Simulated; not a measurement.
# TiAu: the effect of functional

Crystal: TiAu.

```
CELL_PARAMETERS angstrom
3.00625 0.00000 0.00000
-1.50313 2.60349 0.00000
0.00000 0.00000 4.58418
ATOMIC_POSITIONS crystal
Au 0.33333 0.66667 0.50000
Ti 0.00000 0.00000 0.00000
```

Measurements of this composition are mostly on another form, of space group No. 51.

The cell isn't the ideal one: volume scaled by 1.02.

Alike in all runs:

| Property | Result |
| --- | --- |
| Program | unnamed code |
| Task | single point |
| Potentials or basis | built-in PAW |
| k mesh | 10 × 10 × 6 |
| Occupations | fermi-dirac, width 0.05 eV |
| Spin | no spin polarisation |

```tsv
functional	cutoff	pressure (GPa)
LDA	420 eV (not typed: the program's choice for these potentials)	-13.3
PBEsol	420 eV (not typed: the program's choice for these potentials)	?
r2SCAN	500 eV (not typed: the program's choice for these potentials)	-5.8
```

Q: What does the run with functional PBEsol give?

A: Pressure -9.4 GPa.

Caveats: the PAW data sets come from PBE, with cores solved anew for the run's functional, which leaves a small shift of forces and pressure.

Wall-clock times with 2 atoms in the input: PBEsol single point, 3.5 s; LDA single point, 4.3 s; r2SCAN single point, 7.8 s. They ran on 2 threads of Intel Xeon at 2.5 GHz (Skylake/Cascade Lake). The times give a sense of scale, and aren't a controlled comparison. The hosts were shared with other jobs. The program was a development build.
